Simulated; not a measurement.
# Property card for NiO2

Computed with DFT PBEsol, scalar-relativistic, plane waves, PAW.

Cutoff 420 eV; k points 12×12×6 on the computed 3-atom cell (Γ-centred); Gaussian smearing, width 0.02 eV; no spin polarisation.

The structure is relaxed at this level of theory with its symmetry kept. Whether it is the stable form of this composition wasn't checked.

```cif
data_structure
_symmetry_space_group_name_H-M 'P 1'
_symmetry_Int_Tables_number 1
_cell_length_a 2.7848
_cell_length_b 2.7848
_cell_length_c 5.1096
_cell_angle_alpha 105.719
_cell_angle_beta 105.719
_cell_angle_gamma 60.000
_cell_volume 32.59
loop_
_atom_site_label
_atom_site_type_symbol
_atom_site_fract_x
_atom_site_fract_y
_atom_site_fract_z
_atom_site_occupancy
Ni1 Ni 0.00000 0.00000 0.00000 1
O1 O 0.73036 0.73036 0.19218 1
O2 O 0.26964 0.26964 0.80782 1
```

- Space group: C2/m (No. 12)
- Volume per atom: 10.86 Å³
- Formation energy from the elements' standard states (uncorrected): -0.768 eV/atom
- Kohn–Sham band gap: 1.00 eV, indirect from (0.125, 0.125, 0.438) to (0.000, 0.273, 0.216) (the valley at (-0.286, 0.000, 0.000) lies within 0.03 eV, so the order isn't resolved)
- Löwdin character of the top 1 eV of the valence band: O 2p 49 %, Ni 3d 49 %
- Löwdin character of the lowest 1 eV of the conduction band: O 2p 54 %, Ni 3d 43 %
- Electron masses at the edge by Cartesian direction of the standard setting (m_e; degenerate bands sorted by energy; no spin-orbit coupling): x: 1.1; y: 0.70; z: 1.7
- Hole masses at the edge by Cartesian direction of the standard setting (m_e; degenerate bands sorted by energy; no spin-orbit coupling): x: 1.6; y: over 30; z: 5.3
- Bader charges (e): Ni (1 in the cell) 1.42, O (2 in the cell) -0.71

Each cell of NiO2 holds layers, and where no dispersion correction was added their binding is poorly described.

A ferromagnetic start lost its moments in a first run, so spin was left out; other magnetic orders weren't tried.

Cost: 8 runs of about 17 core-minutes in all, on Intel Xeon Processor @ 2.50GHz (Skylake/Cascade Lake) (shared hosts).